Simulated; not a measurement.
# What a change of settings does to a run on ScPt3

The geometry is COD entry 1523300, unchecked; take it as a test cell.

First run: DFT, PBE, PAW with the program's default frozen-core files, scalar-relativistic.

Command: `dft run input.yaml --threads 1 --pin off --max-ram 3072MiB --backend cpu --events-out ev --progress --plain --runs-dir out` The run took 46 s on 1 thread of Intel(R) Xeon(R) Platinum 8488C (Sapphire Rapids), with other jobs on the host.

```yaml
crystal:
  lattice:
    - [3.954, 0.0, 0.0]
    - [0.0, 3.954, 0.0]
    - [0.0, 0.0, 3.954]
  atoms:
    - { symbol: Sc, position: [0.0, 0.0, 0.0] }
    - { symbol: Pt, position: [0.0, 0.5, 0.5] }
    - { symbol: Pt, position: [0.5, 0.0, 0.5] }
    - { symbol: Pt, position: [0.5, 0.5, 0.0] }
kpoints:
  mp_grid: { grid: [9, 9, 9] }
  band_path:
    path:
      - [0.0, 0.0, 0.0]
      - [0.0, 0.5, 0.0]
      - [0.5, 0.5, 0.0]
      - [0.0, 0.0, 0.0]
      - [0.5, 0.5, 0.5]
      - [0.0, 0.5, 0.0]
      - [0.5, 0.5, 0.5]
      - [0.5, 0.5, 0.0]
    npoints: 14
scf:
  occupations: { method: fermi_dirac, width: 0.03 }
hamiltonian:
  xc: pbe
  pseudopotentials: { kind: paw }
output:
  forces: true
  stress: true
  eigenvalues: true
  efg: { contact_densities: true }
  populations: true
  bader: true
  dos: { projected: true, de: 0.2, e_range: [-14, 8] }
  write_density: true
  write_potential: true
  elf: true
  volumetric_format: npy
```

Result: converged; pressure 8.65 GPa; 6 SCF iterations.

Spin polarisation is left out, and whether a magnetic state lies lower isn't shown here.

Spin–orbit coupling is left out, though it moves levels of the heavy atoms by tenths of an eV or more.

A second input differs as follows:

```diff
@@ -24,6 +24,7 @@
 scf:
   occupations: { method: fermi_dirac, width: 0.03 }
+  max_iter: 80
 hamiltonian:
-  xc: pbe
+  xc: pbe96
   pseudopotentials: { kind: paw }
 output:
@@ -33,9 +34,3 @@
   efg: { contact_densities: true }
   populations: true
-  bader: true
-  dos: { projected: true, de: 0.2, e_range: [-14, 8] }
-  write_density: true
-  write_potential: true
-  elf: true
-  volumetric_format: npy
```

What is wrong with it, and what does the program do?

The fault is an unknown functional. The run refused before any iteration. The log ends:
```
27 | hamiltonian:
28 |   xc: pbe96
   |       ^ hamiltonian.xc: unknown variant `pbe96`, expected one of `lda`, `lda-pw`, `pw92`, `pbe`, `pbesol`, `rpbe`, `revpbe`, `blyp`, `pbe0`, `revpbe0`, `b3lyp`, `b3lyp5`, `hse06`, `wpbeh`, `hiss`, `lc_wpbe`, `cam_b3lyp`, `hf`, `r2scan`, `r2scanh`, `r2scan0`, `r2scan50`
29 |   pseudopotentials: { kind: paw }
30 | output:
   |
```
